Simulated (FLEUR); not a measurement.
InP under changes of volume

One of the cells (25.728 Å³/atom); the others are scaled copies at fixed shape and fractional positions:

```xyz
4
Lattice="4.1681 0.0000 0.0000 -2.0841 3.6097 0.0000 0.0000 0.0000 6.8400" Properties=species:S:1:pos:R:3 pbc="T T T"
In    0.0000    2.4065    0.0013
In    2.0841    1.2032    3.4213
P     0.0000    2.4065    2.5637
P     2.0841    1.2032    5.9837
```

Measurements of this composition are mostly on another form, of space group No. 216.

| Item | Value |
| --- | --- |
| Program | FLEUR MaX-R8.1 (later development tree) |
| Functional | PBEsol |
| Potentials or basis | all-electron |
| Basis | FLAPW |
| Kmax | 4.97 1/bohr |
| k mesh | 7 × 7 × 4 |
| Occupations | fermi-dirac, width 0.05 eV |
| Spin | no spin polarisation |

| volume (Å³/atom) | energy over the lowest point (meV/atom) | gap on the mesh (eV) |
| --- | --- | --- |
| 24.184 | 12.57 | 0.90 |
| 24.699 | ? | ? |
| 25.213 | 0.00 | 0.67 |
| 25.728 | 0.75 | 0.56 |
| 26.242 | 5.52 | 0.45 |
| 26.757 | 13.87 | 0.34 |
| 27.272 | 25.42 | 0.24 |

What does the run at 24.699 Å³/atom give?

Energy over the lowest point 3.76 meV/atom; gap on the mesh 0.78 eV.

Worked out: A Birch-Murnaghan fit of order 3 (a polynomial in V^(-2/3)) to the other rows has its minimum at 25.38 Å³/atom with B0 = V·E''(V) = 67 GPa and B' = 4.7 at fixed shape and positions, which overstates the stiffness. It gives 3.75 meV/atom at 24.699 Å³/atom, against the run's 3.76. A straight line through the other rows of the gap, of slope -5.51 eV per unit of ln V (its deformation potential), gives 0.78 eV, against the run's 0.78.

Energies are extrapolated to zero smearing.

Caveats: spin-orbit coupling is left out, which moves the levels of the heavy elements; an odd mesh through Γ misses points on the zone boundary, where band edges often lie (some runs).

Time and hardware: 7 timed runs behind this (PBEsol equation of state; inputs of 4 atoms) needed 2.2 to 3.1 min of wall time each (median 2.5 min), on 4 MPI ranks of AMD EPYC 9R45 (Zen 5). Launch command: `inpgen -f crystal.txt -profile fastHighL; mpirun -n 4 fleur_MPI -pe_per_kpt 1`. The hosts were shared with other jobs, which can slow a run.
